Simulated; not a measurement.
The system is ZrSeS.

```xyz
3
Lattice="3.7500 0.0000 0.0000 -1.8750 3.2476 0.0000 0.0000 0.0000 6.2348" Properties=species:S:1:pos:R:3 pbc="T T T"
Zr    0.0000    0.0000    0.0780
Se    1.8750    1.0825    4.6972
S     0.0000    2.1651    1.4596
```

The cell comes from a database or a generator and needn't be the stable form of this composition.

| Item | Value |
| --- | --- |
| Program | unnamed code |
| Task | relaxation of cell and atoms |
| Functional | PBEsol |
| Potentials or basis | built-in PAW |
| Cutoff | 420 eV (not typed: the program's choice for these potentials) |
| k mesh | 8 × 8 × 5 |
| Occupations | fermi-dirac, width 0.05 eV |
| Spin | no spin polarisation |

At the start: volume 25.31 Å³/atom.

Problem. How do energy, volume and symmetry change on relaxing?

Solution. It ends after 7 steps and the volume is 23.57 Å³/atom (-6.9 %); space group P3m1 (No. 156, to 0.05 Å).

The path:
```
step  energy change (eV)  largest force (eV/Å)  volume (Å³)
   1              0.0000                0.1776        75.93
   2             -0.0076                0.0295        69.66
   3             -0.0282                0.0392        72.07
   4             -0.0294                0.0138        71.47
   5             -0.0301                0.0140        70.40
   6             -0.0302                0.0033        70.71
   7             -0.0297                0.0033        70.71
```

Final structure:
```
Zr Se S
1.0
     3.68022    0.00000    0.00000
    -1.84011    3.18716    0.00000
     0.00000    0.00000    6.02811
Zr Se S
1 1 1
Direct
  0.00000 0.00000 0.01326
  0.66667 0.33333 0.74173
  0.33333 0.66667 0.24501
```

Caveat: the plane-wave basis is chosen anew once the cell has moved, so the energies of steps on either side of that aren't comparable; this functional lacks dispersion, which binds the layers, so the pressure and a relaxed spacing across them are unreliable; the PAW data sets come from PBE, with cores solved anew for the run's functional, which leaves a small shift of forces and pressure.

Timing: the PBEsol cell relaxation behind this (3 atoms in its input) took 24 s of wall time on 2 threads of Arm Neoverse V2, with a peak memory of 0.43 GiB. Command: `dft run input.yaml --threads 2 --pin off --max-ram 5632MiB --backend cpu --events-out ev --progress --plain --runs-dir out`. The host was shared, and the program was a development build.
